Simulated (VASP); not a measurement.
An input for VASP 6.6.1 (LaSe):

File run.py:

```python
from ase.calculators.vasp import Vasp
from ase.dft.dos import DOS
from ase.io import read

atoms = read('POSCAR')
calc = Vasp(
    directory='calc',
    xc='scan',
    pp='PBE',
    setups='recommended',
    prec='Accurate',
    encut=520,
    ediff=1e-06,
    ismear=1,
    sigma=0.2,
    lreal=False,
    lasph=True,
    nelm=100,
    algo='Normal',
    isif=2,
    lwave=False,
    lcharg=False,
    lmaxmix=6,
    ldautype=2,
    ldauprint=1,
    lmixtau=True,
    ivdw=202,
    lorbit=11,
    ldau_luj={'La': {'L': 3, 'U': 7, 'J': 0.5}},
    kpts=[8, 8, 8],
    gamma=False,
)
atoms.calc = calc

print('energy (eV):', atoms.get_potential_energy())
print('free energy (eV):', atoms.get_potential_energy(force_consistent=True))
print('forces (eV/A):')
print(atoms.get_forces())
print('stress (eV/A^3, Voigt):', atoms.get_stress())
print('Fermi level (eV):', calc.get_fermi_level())
dos = DOS(calc, width=0.2, window=(-10, 10), npts=201)
print('E - E_F (eV), DOS (1/eV)')
for e, g in zip(dos.get_energies(), dos.get_dos()):
    print(f'{e:8.3f} {g:10.4f}')
```

The input POSCAR:

```
LaSe
1.0
    0.0000000000      3.0300000000      3.0300000000
    3.0300000000      0.0000000000      3.0300000000
    3.0300000000      3.0300000000      0.0000000000
La Se
1 1
Direct
   -0.0235130000      0.0050090000      0.0196710000
    0.5269110000      0.4707400000      0.4868730000
```

Potentials or basis: VASP PAW PBE potentials, release 64 (La, Se).

The run is started by

```bash
$ python run.py
```

Question: Does this run start?

Answer: The run stopped without a result. It printed:

Output:

```text
Traceback (most recent call last):
  ...
ase.calculators.calculator.CalculationFailed: vasp in <dir> returned an error: 1 stderr is in vasp.out
```

OUTCAR:

```text
ENCUT = 520.000000
   EDIFF = 1.00e-06
   METAGGA = SCAN
   PREC = Accurate
   ISIF = 2
   ISMEAR = 1
   LORBIT = 11
   NELM = 100
   IVDW = 202
   LASPH = .TRUE.
   LREAL = .FALSE.
```

Among its messages:

```text
Error: missing parameters C6 for the following elements: La. Use flag VDW_C6 or VDW_C6au to define C6 for each atomic type in POSCAR! ---->  I REFUSE TO CONTINUE WITH THIS SICK JOB ... BYE!!! <----
```

Run time: the VASP run behind this (2 atoms in its input) lasted 3.5 s of wall time on one MPI rank of Intel Xeon Platinum 8488C (Sapphire Rapids). The host was shared with other jobs, which can slow a run.
